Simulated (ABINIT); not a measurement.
BaO: single point with BLYP

The system is BaO.

```
Ba O
1.0
     0.00000    2.75000    2.75000
     2.75000    0.00000    2.75000
     2.75000    2.75000    0.00000
Ba O
1 1
Cartesian
  0.0000 0.0000 0.0000
  2.7500 2.7500 2.7500
```

```
Program             : ABINIT 10.8.3 (patched build)
Task                : single point
Functional          : BLYP
Potentials or basis : JTH PAW PBE v2.0
Cutoff              : 762 eV
k mesh              : 8 × 8 × 8
Occupations         : fermi-dirac, width 0.05 eV
Spin                : no spin polarisation
```

```yaml
Pressure: 7.4 GPa
Band_gap_on_the_k_mesh: 2.06 eV, direct
Valence_electrons_inside_the_program's_atomic_spheres: Ba 6.54; O 4.53
```

Levels at points of the mesh, in eV from the valence-band top:
```csv
k point,band 4,band 5,band 6,band 7,band 8,band 9,band 10,band 11,band 12
"(0.00, 0.00, 0.00)",-10.42,-10.42,-0.41,-0.41,-0.41,3.85,4.73,4.73,4.73
"(0.50, 0.00, 0.00)",-10.54,-10.54,-2.02,-1.55,-1.55,5.05,7.24,7.24,8.52
"(0.50, 0.50, 0.00)",-11.03,-11.03,-0.20,-0.20,0.00,2.06,6.15,9.02,9.76
```

Wall time 33 s on 1 thread of Intel(R) Xeon(R) Platinum 8488C (Sapphire Rapids), on a shared host, peak memory 0.13 GiB.

Caveat: this set's barium file shifts pressures by 1.5 GPa and gaps by 0.1 eV against other sets; the PAW data sets were made with another functional, which shifts forces and pressure a little; spin-orbit coupling is left out, which moves the levels of the heavy elements. A k mesh can miss the band edges.
